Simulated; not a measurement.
**TiCl3: a relaxation**

The task: find the equilibrium cell of TiCl3.

Computed with an electronic-structure code (DFT PBE+D3(BJ), scalar-relativistic, plane waves, PAW, unless a step's input says otherwise).

**1. The structure to begin with**

The structure is hexagonal, space group P6_3/mcm (No. 193). The conventional cell has a = 6.270 Å, b = 6.270 Å, c = 5.820 Å, α = 90.00°, β = 90.00°, γ = 120.00°. Ti (site symmetry -3m) is surrounded by 6 Cl at 2.45 Å. Cl (site symmetry m2m) has 2 Ti at 2.45 Å as nearest neighbours.

Structure file:

```cif
data_structure
_symmetry_space_group_name_H-M 'P6_3/mcm'
_symmetry_Int_Tables_number 193
_cell_length_a 6.2700
_cell_length_b 6.2700
_cell_length_c 5.8200
_cell_angle_alpha 90.000
_cell_angle_beta 90.000
_cell_angle_gamma 120.000
_cell_volume 198.15
loop_
_atom_site_label
_atom_site_type_symbol
_atom_site_symmetry_multiplicity
_atom_site_Wyckoff_symbol
_atom_site_fract_x
_atom_site_fract_y
_atom_site_fract_z
_atom_site_occupancy
Ti1 Ti 2 b 0.00000 0.00000 0.00000 1
Cl1 Cl 6 g 0.31500 0.00000 0.25000 1
```

Source of the structure: the Crystallography Open Database.

**2. Probe: one point at the start**

input.yaml reads:

```yaml
crystal:
  lattice:
    - [6.270000311, 0.0, 0.0]
    - [-3.1350001555, 5.4299795511, 0.0]
    - [0.0, 0.0, 5.82]
  atoms:
    - { symbol: Ti, position: [0.0, 0.0, 0.0], spin: 1.0 }
    - { symbol: Ti, position: [0.0, 0.0, 0.5], spin: 1.0 }
    - { symbol: Cl, position: [0.315, 0.0, 0.25] }
    - { symbol: Cl, position: [0.315, 0.315, 0.75] }
    - { symbol: Cl, position: [0.0, 0.315, 0.25] }
    - { symbol: Cl, position: [0.685, 0.0, 0.75] }
    - { symbol: Cl, position: [0.685, 0.685, 0.25] }
    - { symbol: Cl, position: [0.0, 0.685, 0.75] }
basis:
  ecutwfc: 420
kpoints:
  mp_grid: { grid: [3, 3, 4] }
hamiltonian:
  xc: pbe
  dispersion: d3bj
scf:
  occupations: { method: gaussian, width: 0.1 }
  lower_state_search: "off"
output:
  forces: true
  stress: true
  eigenvalues: true
  populations: true
magnetization:
  spin_polarized: true
```

On the command line:

```sh
> dft run input.yaml --threads 2 --pin off --max-ram 5120MiB --backend cpu --events-out ev --progress --plain --runs-dir out
```

The program printed (excerpt; [...] marks lines left out):

```text
[...]
SCF converged after 14 iterations
Magnetization: 0.4998 μB (33.2499 up, 32.7501 down)
Absolute magnetization: 0.5563 μB (∫|ρ↑−ρ↓|, with the PAW one-centre terms)
Spin contamination: 0.0016 ħ² per cell (⟨S²⟩ above its minimum at these occupations)
[...]
Free energy (F): -11490.961633 eV
[...]
E sigma→0 (E₀):  -11490.936579 eV
Entropy (-TS):   -0.050108 eV (-6.263 meV/atom)
Fermi energy:    4.960491 eV
[...]
--- Forces (eV/Å), atoms counted from 1 ---
  atom   1  Ti     0.00000000    -0.00000000    -0.00000000
  atom   2  Ti     0.00000000     0.00000000    -0.00000000
  atom   3  Cl    -0.61634204     0.00000000     0.00000000
  atom   4  Cl    -0.30817102    -0.53376787     0.00000000
  atom   5  Cl     0.30817102    -0.53376787     0.00000000
  atom   6  Cl     0.61634204     0.00000000     0.00000000
  atom   7  Cl     0.30817102     0.53376787     0.00000000
  atom   8  Cl    -0.30817102     0.53376787     0.00000000
[...]
--- Stress (GPa, compression-positive) ---
       -3.002085       0.000000       0.000000
        0.000000      -3.002085       0.000000
        0.000000       0.000000      -3.962815
  P = ⅓ Tr σ = -3.3223 GPa (-33.223 kbar)
--- Band table (eV; the first three rows and the last of 18) ---
[...]
--- Löwdin populations: 8 sites ---
  site symbol       q [e]    m [muB]
     0     Ti     11.0515     0.2522
     1     Ti     11.0515     0.2522
     2     Cl      7.2664    -0.0024
     3     Cl      7.2664    -0.0024
     4     Cl      7.2664    -0.0024
     5     Cl      7.2664    -0.0024
     6     Cl      7.2664    -0.0024
     7     Cl      7.2664    -0.0024
  spilling = 0.004523 (of n_electrons = 66.000000)
```

Run time: 21 s. Hardware: 2 threads of AMD EPYC (Zen 3), shared host; peak memory 0.56 GiB.

Per atom:

| atom | moment in the atom's sphere (μB) | Löwdin electrons |
| --- | --- | --- |
| Ti1 | 0.21 | 11.05 |
| Ti2 | 0.21 | 11.05 |
| Cl3 | 0.00 | 7.27 |
| Cl4 | 0.00 | 7.27 |
| Cl5 | 0.00 | 7.27 |
| Cl6 | 0.00 | 7.27 |
| Cl7 | 0.00 | 7.27 |
| Cl8 | 0.00 | 7.27 |

The Löwdin counts miss 0.30 of the 66 electrons, which the atomic orbitals do not span, so they are no charges.

Read-out: pressure -3.3 GPa, largest force 0.62 eV/Å, gap on this mesh none (metal). With stress or forces this large, a rough relaxation on a coarse mesh goes ahead of the careful one.

**3. Rough relaxation on the coarse mesh**

Edit input.yaml of step 2 so:

```diff
@@ -6,4 +6,4 @@
   atoms:
-    - { symbol: Ti, position: [0.0, 0.0, 0.0], spin: 1.0 }
-    - { symbol: Ti, position: [0.0, 0.0, 0.5], spin: 1.0 }
+    - { symbol: Ti, position: [0.0, 0.0, 0.0], spin: 0.23 }
+    - { symbol: Ti, position: [0.0, 0.0, 0.5], spin: 0.23 }
     - { symbol: Cl, position: [0.315, 0.0, 0.25] }
@@ -17,3 +17,3 @@
 kpoints:
-  mp_grid: { grid: [3, 3, 4] }
+  mp_grid: { grid: [6, 6, 4] }
 hamiltonian:
@@ -23,3 +23,2 @@
   occupations: { method: gaussian, width: 0.1 }
-  lower_state_search: "off"
 output:
@@ -31 +30,6 @@
   spin_polarized: true
+relax:
+  adjacent_minimum: "off"
+  f_tol: 0.05
+  max_steps: 80
+  cell: { stress_tol: 0.5 }
```

On the command line:

```sh
> dft run input.yaml --threads 2 --pin off --max-ram 5120MiB --backend cpu --events-out ev --progress --plain --runs-dir out
```

The program printed:

```text
Warning: RAYON_NUM_THREADS=2 ignored (pool sized by the plan → 2); use --threads N
Engine: dft, x86_64-unknown-linux-gnu
Pseudopotentials: kind: paw
Pseudopotential: Ti, paw, valence charge 12, recommended cutoff 420 eV (normal), Ti.paw
Pseudopotential: Cl, paw, valence charge 7, recommended cutoff 420 eV (normal), Cl.paw
Functional definition: PBE
  parameter kappa = 0.804
  parameter beta = 0.06672455060314922
  exchange = pbe_x(kappa = kappa, mu = beta*pi^2/3)
  correlation = pbe_c(beta = beta)
Crystal: 8 atoms, lattice volume = 198.148 Å³
Basis set: ecut = 420 eV, 3859 PW (Γ), exchange–correlation on 90×90×80 points (8 copies of the dense FFT grid, shifted against one another)
Bands: 42, of which v1, the nominal top of the filled ones, is band 33 counted from 1 (32 counted from 0)
Symmetry: 24 space group operations
Space group: P63/mcm (ITA 193), of the structure as read, at distance tolerance 5.8e-5 Å
Magnetic group: BNS 193.253 (UNI 1483), of the structure as read, at distance tolerance 5.8e-5 Å
k-points: 21 of 144
Non-local potential: Ti, projectors of the file, l = 0: 3, l = 1: 2, l = 2: 3, l = 3: 1
Non-local potential: Cl, projectors of the file, l = 0: 2, l = 1: 2, l = 2: 2
PAW form: soft (Blöchl's): semilocal exchange-correlation on the pseudo side does not see the compensation charge
PAW one-centre angular grid: Ti, 590 points (default); XC on 64 Gauss nodes
PAW one-centre angular grid: Cl, 110 points (default); XC on 64 Gauss nodes
Initial density: superposition of atomic densities (chi_scale 0.1, normalization cell, long waves kept (reshape's long-wave potential 0.07 eV rms))
Starting moments: Σ|m| = 0.46 μB on 2 of 8 sites
Initial wavefunctions: pseudopotential atomic-orbital guess
Functional: x = pbe(κ = 0.804, μ = 0.2195149727645171), c = pbe(β = 0.06672455060314922)
SCF iter   1: F=—  HF=-11495.708871 eV  |F-HF|=—  |Δ(HF+E_count)|=         —  Δρ=4.42e-2 (↑4.42e-2 ↓4.12e-2)  dr2=4.03e1  dr2_m=1.91e-2  M=0.489 μB ∫|m|=0.614 μB  β_m=0.30  ethr=3.10e-3  ⟨swp⟩=7.2  Hψ=7713  notcnv=0
Mixer restart at iter 1: flushing history
preconditioner: auto → Kerker (q_TF=auto, 2.272 Å⁻¹)  [metal: Δε(μ)=0.064 eV  Ē_g=6.940 eV  σ=0.100 eV  W_gap=0.35  n_scr=28 (ndim 8)  ℏωp=18.7 eV  f_vac=0.042  D(μ)=6.56/eV (n_scr^D=46)]
spin=Collinear: Kerker preconditioning applied to the charge; magnetization (m = ρ↑ − ρ↓) channel mixes plain (no charge-response kernel on spin).
SCF iter   2: F=—  HF=-11494.072581 eV  |F-HF|=—  |Δ(HF+E_count)|=    1.64e0  Δρ=2.38e-2 (↑2.38e-2 ↓2.26e-2)  dr2=1.65e1  dr2_m=8.01e-3  M=0.499 μB ∫|m|=0.616 μB  β_m=0.48  ethr=3.10e-3  ⟨swp⟩=3.0  Hψ=3982  notcnv=0  defer=56
preconditioner: auto → Resta (q_TF=auto, 2.272 Å⁻¹)  ε∞=7.4  [insulator: Δε(μ)=0.537 eV  Ē_g=7.347 eV  σ=0.100 eV  W_gap=0.51  n_scr=28 (ndim 8)  ℏωp=18.7 eV  f_vac=0.032  D(μ)=8.00/eV (n_scr^D=70)  ε∞_Penn≈7.4]
spin=Collinear: Resta preconditioning applied to the charge; magnetization (m = ρ↑ − ρ↓) channel mixes plain (no charge-response kernel on spin).
SCF iter   3: F=—  HF=-11491.004488 eV  |F-HF|=—  |Δ(HF+E_count)|=    3.07e0  Δρ=7.43e-3 (↑7.43e-3 ↓7.20e-3)  dr2=1.38e0  dr2_m=7.98e-4  M=0.500 μB ∫|m|=0.575 μB  β_m=0.66  ethr=3.10e-3  ⟨swp⟩=3.9  Hψ=3783  notcnv=0  defer=49
SCF iter   4: F=—  HF=-11490.887265 eV  |F-HF|=—  |Δ(HF+E_count)|=   1.17e-1  Δρ=4.57e-3 (↑4.57e-3 ↓4.03e-3)  dr2=1.93e-1  dr2_m=3.39e-4  M=0.500 μB ∫|m|=0.562 μB  β_m=0.79  ethr=2.10e-3  ⟨swp⟩=2.4  Hψ=3170  notcnv=0  defer=41
SCF iter   5: F=—  HF=-11490.954994 eV  |F-HF|=—  |Δ(HF+E_count)|=         —  Δρ=8.24e-4 (↑8.24e-4 ↓8.20e-4)  dr2=6.49e-3  dr2_m=4.94e-5  M=0.500 μB ∫|m|=0.560 μB  β_m=0.79  ethr=2.92e-4  ⟨swp⟩=2.5  Hψ=3448  notcnv=0  defer=41
Mixer restart at iter 5: flushing history
SCF iter   6: F=—  HF=-11490.961058 eV  |F-HF|=—  |Δ(HF+E_count)|=   6.06e-3  Δρ=3.77e-4 (↑3.77e-4 ↓3.70e-4)  dr2=2.33e-3  dr2_m=4.51e-6  M=0.500 μB ∫|m|=0.559 μB  β_m=0.90  ethr=9.83e-6  ⟨swp⟩=2.8  Hψ=3010  notcnv=0  defer=31
SCF iter   7: F=—  HF=-11490.963806 eV  |F-HF|=—  |Δ(HF+E_count)|=   2.75e-3  Δρ=1.48e-4 (↑1.48e-4 ↓1.25e-4)  dr2=1.93e-4  dr2_m=6.69e-7  M=0.500 μB ∫|m|=0.558 μB  β_m=0.95  ethr=3.53e-6  ⟨swp⟩=2.0  Hψ=2570  notcnv=0  defer=31
SCF iter   8: F=—  HF=-11490.964071 eV  |F-HF|=—  |Δ(HF+E_count)|=   2.65e-4  Δρ=5.10e-5 (↑5.10e-5 ↓4.72e-5)  dr2=2.20e-5  dr2_m=1.53e-8  M=0.500 μB ∫|m|=0.558 μB  β_m=0.89  ethr=2.93e-7  ⟨swp⟩=2.0  Hψ=3199  notcnv=0  defer=31
SCF iter   9: F=—  HF=-11490.964162 eV  |F-HF|=—  |Δ(HF+E_count)|=   9.08e-5  Δρ=2.55e-5 (↑2.55e-5 ↓2.21e-5)  dr2=6.16e-6  dr2_m=1.45e-8  M=0.500 μB ∫|m|=0.558 μB  β_m=0.93  ethr=3.33e-8  ⟨swp⟩=2.0  Hψ=3225  notcnv=0  defer=31
SCF iter  10: F=—  HF=-11490.964165 eV  |F-HF|=—  |Δ(HF+E_count)|=   3.63e-6  Δρ=5.53e-6 (↑5.53e-6 ↓5.34e-6)  dr2=3.31e-7  dr2_m=5.11e-10  M=0.500 μB ∫|m|=0.558 μB  β_m=0.96  ethr=9.33e-9  ⟨swp⟩=2.0  Hψ=3076  notcnv=0  defer=31
SCF iter  11: F=-11490.964166 eV  HF=-11490.964166 eV  |F-HF|=4.06e-8  |Δ(HF+E_count)|=   6.94e-7  Δρ=1.36e-6 (↑1.34e-6 ↓1.36e-6)  dr2=2.24e-8  dr2_m=1.67e-11  M=0.500 μB ∫|m|=0.558 μB  ethr=1.52e-10  ⟨swp⟩=6.5  Hψ=6768  notcnv=0
SCF 1 converged in 11 iterations: F = -11490.964166 eV  dr2 = 2.24e-8
relax step   1: F+E_penalty+E_count = -11490.96416598 eV  Δ(F+E_penalty+E_count) = +0.000e0 eV  max|allowed force component| = 6.143e-1 eV/Å  Δτ_max = 0.0000 Å  P = -3.341 GPa  Ω = 198.148 Å³  (11 SCF iters, dr2 threshold 1.00e-7 eV, accepted)
[... 18 lines left out ...]
relax step   2: F+E_penalty+E_count = -11491.09570299 eV  Δ(F+E_penalty+E_count) = -1.315e-1 eV  max|allowed force component| = 5.239e-2 eV/Å  Δτ_max = 0.0351 Å  P = -0.022 GPa  Ω = 192.577 Å³  energy of the carried Pulay correction = +2.000e-4 eV  (9 SCF iters, dr2 threshold 8.00e-7 eV, accepted)
[... 15 lines left out ...]
relax step   3: F+E_penalty+E_count = -11491.09859311 eV  Δ(F+E_penalty+E_count) = -2.890e-3 eV  max|allowed force component| = 1.905e-2 eV/Å  Δτ_max = 0.0233 Å  P = +0.006 GPa  Ω = 188.513 Å³  energy of the carried Pulay correction = +3.495e-4 eV  (9 SCF iters, dr2 threshold 1.72e-7 eV, accepted)
[... 11 lines left out ...]
relax step   4: F+E_penalty+E_count = -11491.09823665 eV  Δ(F+E_penalty+E_count) = +3.565e-4 eV  max|allowed force component| = 1.898e-2 eV/Å  Δτ_max = 0.0000 Å  P = +0.007 GPa  Ω = 188.513 Å³  stress off target by 1.57e-1 GPa  SCF on the basis re-selected at this cell (its energy is not comparable with the rows above)  (6 SCF iters)
basis re-selected at this cell: Δ(F+E_penalty+E_count) = +3.565e-4 eV, ΔP = +0.002 GPa vs the last step (what re-selecting the basis moved, of the pressure what is left beyond the Pulay correction that the steps carried, after the strain that the cell walked since its last selection, with what the two solves' SCF thresholds leave and, on support functions, any second-order correction that the steps lacked; it is no measure of the basis error at this ecutwfc). This SCF's stress stands 1.57e-1 GPa from its target on what of the cell is left free (relax.cell.stress_tol is 5.00e-1 GPa) and its largest allowed force component is 1.90e-2 eV/Å (relax.f_tol is 5.00e-2 eV/Å): within both
SCF converged after 6 iterations
Magnetization: 0.4991 μB (33.2496 up, 32.7504 down)
Absolute magnetization: 0.5452 μB (∫|ρ↑−ρ↓|, with the PAW one-centre terms)
Spin contamination: 0.0013 ħ² per cell (⟨S²⟩ above its minimum at these occupations)
Per-site moments (μB) at R_I (Å): [(0.19397562196498844, 0.9910927062057479), (0.1939756219649885, 0.9910927062057477), (4.9673453085069826e-6, 0.9910927062057479), (4.9673453085553905e-6, 0.9910927062057477), (4.967345308559721e-6, 0.9910927062057479), (4.967345308505989e-6, 0.9910927062057479), (4.967345308493861e-6, 0.9910927062057479), (4.967345308524555e-6, 0.9910927062057479)]
Free energy (F): -11491.098237 eV
Harris-Foulkes:  -11491.098237 eV  (|F-HF|=9.82e-11)
Internal energy: -11491.057998 eV  (E = F + TS)
E sigma→0 (E₀):  -11491.078117 eV
Entropy (-TS):   -0.040239 eV (-5.030 meV/atom)
Fermi energy:    5.611483 eV
--- Per-component energies (eV) ---
  E_band       = -642.913197
  E_kinetic    = 1511.298701
  E_local      = -4867.180635  (includes V_loc(G=0)·N_el)
  E_nonlocal   = 185.185259
  E_hartree    = 1912.106832
  E_xc         = -838.264156
  E_vxc        = -976.795555  (∫ρ·V_xc dr)
  E_paw        = -6048.983506  (= ΣΔE_a)
  E_vpaw       = -319.634922  (= ΣTr[D̂ρ^β])
  E_aug_tail   = 0.000805  (compensation charges beyond the density's cutoff)
  E_ewald      = -3343.313258
  E_disp       = -1.908040  (pairwise vdW)
  E_smearing   = -0.040239  (= −TS)
  E_closure    = 0.000000  (closes the sum)
  Σ components = -11491.098237   (vs F -11491.098237, Δ=0.00e0)
--- Forces (eV/Å), atoms counted from 1 ---
  atom   1  Ti    -0.00000000    -0.00000000    -0.00000000
  atom   2  Ti    -0.00000000     0.00000000     0.00000000
  atom   3  Cl    -0.01898093     0.00000000     0.00000000
  atom   4  Cl    -0.00949046    -0.01643796    -0.00000000
  atom   5  Cl     0.00949046    -0.01643796    -0.00000000
  atom   6  Cl     0.01898093    -0.00000000     0.00000000
  atom   7  Cl     0.00949046     0.01643796     0.00000000
  atom   8  Cl    -0.00949046     0.01643796     0.00000000
  max |Σ_I F_I| component: 1.39e-17 eV/Å
--- Stress (GPa, compression-positive) ---
       -0.067113      -0.000000       0.000000
       -0.000000      -0.067113       0.000000
        0.000000       0.000000       0.156620
  P = ⅓ Tr σ = 0.0075 GPa (0.075 kbar)
--- Band table (eV; the first three rows and the last of 42) ---
  k-point 0 ↑: bands = ["-52.9868", "-52.9303", "-29.3693", "-29.3693", "-29.2997", "-29.2997", "-29.2434", "-28.7577", "-11.3579", "-10.4751", "-10.4751", "-10.4128", "-10.3773", "-10.3773", "-1.0137", "-0.8426", "-0.2972", "-0.2972", "0.6532", "0.7606", "0.7606", "0.8718", "0.8718", "1.0515", "1.0515", "1.1467", "1.4595", "1.4595", "2.2113", "2.5745", "2.5745", "2.6331", "4.2506", "5.8288", "5.8288", "5.8632", "5.8632", "6.9199", "6.9199", "7.3953", "7.7743", "7.7743"]
[... 3 lines left out ...]
--- Relaxed structure (3 steps of the walk, 3 accepted, 1 SCFs on fresh bases) ---
  F+E_penalty+E_count = -11491.09823665 eV   max|allowed force component| = 1.898e-2 eV/Å   (the final SCF, on the basis selected at the relaxed cell)
  cell:  # Å, volume = 188.5129 Å³
    - [6.201256155982183, 0.0, 0.0]
    - [-3.1006280779910913, 5.370445366455205, 0.0]
    - [0.0, 0.0, 5.660452727783854]
  atoms:
    - { symbol: Ti, position: [3.0877119165818266e-19, 4.792071847576495e-19, 0.0] }
    - { symbol: Ti, position: [3.0877119165818266e-19, 4.7920718475764955e-19, 0.5] }
    - { symbol: Cl, position: [0.31311306444594705, 4.792071847576495e-19, 0.25] }
    - { symbol: Cl, position: [0.3131130644459471, 0.3131130644459471, 0.75] }
    - { symbol: Cl, position: [2.7755575615628914e-17, 0.3131130644459471, 0.25] }
    - { symbol: Cl, position: [0.6868869355540528, 4.792071847576495e-19, 0.75] }
    - { symbol: Cl, position: [0.6868869355540528, 0.6868869355540529, 0.25] }
    - { symbol: Cl, position: [5.551115123125783e-17, 0.6868869355540529, 0.75] }
--- Löwdin populations: 8 sites ---
  site symbol       q [e]    m [muB]
     0     Ti     11.1021     0.2414
     1     Ti     11.1021     0.2414
     2     Cl      7.2480     0.0006
     3     Cl      7.2480     0.0006
     4     Cl      7.2480     0.0006
     5     Cl      7.2480     0.0006
     6     Cl      7.2480     0.0006
     7     Cl      7.2480     0.0006
  spilling = 0.004662 (of n_electrons = 66.000000)
```

Run time: 2 min. Hardware: 2 threads of AMD EPYC (Zen 3), shared host; peak memory 0.69 GiB.

Relaxation path:

| step | E - E(step 1) (eV/cell) | largest force component (eV/Å) | pressure (GPa) | volume (Å³) |
| --- | --- | --- | --- | --- |
| 1 | 0.0000 | 0.6143 | -3.34 | 198.15 |
| 2 | -0.1315 | 0.0524 | -0.02 | 192.58 |
| 3 | -0.1344 | 0.0190 | 0.01 | 188.51 |
| 4 | -0.1341 | 0.0190 | 0.01 | 188.51 |

Step 1 is the start. Step 4 repeats the geometry before it on a plane-wave basis chosen anew for that cell, so its energy need not be comparable with the rows above.

|  | before | after | change |
| --- | --- | --- | --- |
| a (Å) | 6.270 | 6.201 | -1.1 % |
| b (Å) | 6.270 | 6.201 | -1.1 % |
| c (Å) | 5.820 | 5.660 | -2.7 % |
| volume (Å³/atom) | 24.77 | 23.56 | -4.9 % |
| shortest distance (Å) | 2.453 | 2.403 | -2.1 % |
| space group (0.01 Å) | P6_3/mcm | P6_3/mcm | same |

The run keeps the 24 symmetry operations of the start, so it could not have lowered the symmetry.

Per atom:

| atom | moment in the atom's sphere (μB) | Löwdin electrons |
| --- | --- | --- |
| Ti1 | 0.19 | 11.10 |
| Ti2 | 0.19 | 11.10 |
| Cl3 | 0.00 | 7.25 |
| Cl4 | 0.00 | 7.25 |
| Cl5 | 0.00 | 7.25 |
| Cl6 | 0.00 | 7.25 |
| Cl7 | 0.00 | 7.25 |
| Cl8 | 0.00 | 7.25 |

The Löwdin counts miss 0.31 of the 66 electrons, which the atomic orbitals do not span, so they are no charges.

(Part 1 of 2 ends here.)
